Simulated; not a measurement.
Field gradients against strain in PbI₂

```
CELL_PARAMETERS angstrom
4.55500 0.00000 0.00000
-2.27750 3.94475 0.00000
0.00000 0.00000 6.97700
ATOMIC_POSITIONS crystal
Pb 0.00000 0.00000 0.00000
I 0.33333 0.66667 0.26500
I 0.66667 0.33333 0.73500
```

Atoms are numbered in the order listed.

The cell is COD entry 9009114, as deposited and not checked against the literature; nothing was relaxed.

Computed with DFT, PBEsol, all-electron PAW with datasets made for the crystal, scalar-relativistic.

Sampling and basis: a Γ-centred 8×8×5 k mesh, Fermi–Dirac smearing of 0.02 eV, cutoff 240 eV (chosen by the program for this cell), no spin polarisation.

The strain is applied along the Cartesian axes of the cell as listed (γ is the engineering shear, twice εxy = εyz = εzx). Fractional coordinates are held (clamped ions).

The columns are Cartesian components of the electric field gradient at the nuclei, in 10²¹ V/m².

No spin–orbit coupling: at heavy atoms the gradients can be off by tens of per cent for that reason.

Only quantities that a quadratic follows smoothly over the whole series are listed; rougher ones are left out.

| γ | Vxy at Pb1 | Vxy at I2 |
| --- | --- | --- |
| -0.0200 | 1.04 | -0.97 |
| 0.0000 | 0.00 | 0.00 |
| 0.0100 | -0.54 | 0.49 |
| 0.0200 | -1.10 | 0.97 |

Fit the series and give the gradient–strain slopes.

Least-squares fits y = p0 + p1 x + p2 x² to the rows give Vxy at Pb1: p1 = -53.5, p2 = -77; Vxy at I2: p1 = 48.5, p2 = -4.5. The slopes p1 are in 10²¹ V/m² per unit strain, for clamped ions.

One run, at γ = -0.0100, is withheld. Predict its row.

The fits give 0.53, -0.48; the run gave 0.53, -0.49.

Time and hardware: 5 timed runs behind this (inputs of 3 atoms) needed 18 to 42 s of wall time each (median 41 s), on one thread of AMD EPYC 7R43 (Zen 3) or Arm Neoverse V1. Launch command: `dft run input.yaml --threads 1 --pin off --max-ram 4096MiB --backend cpu --events-out ev --progress --plain --runs-dir out`. The hosts were shared, and the program was a development build.
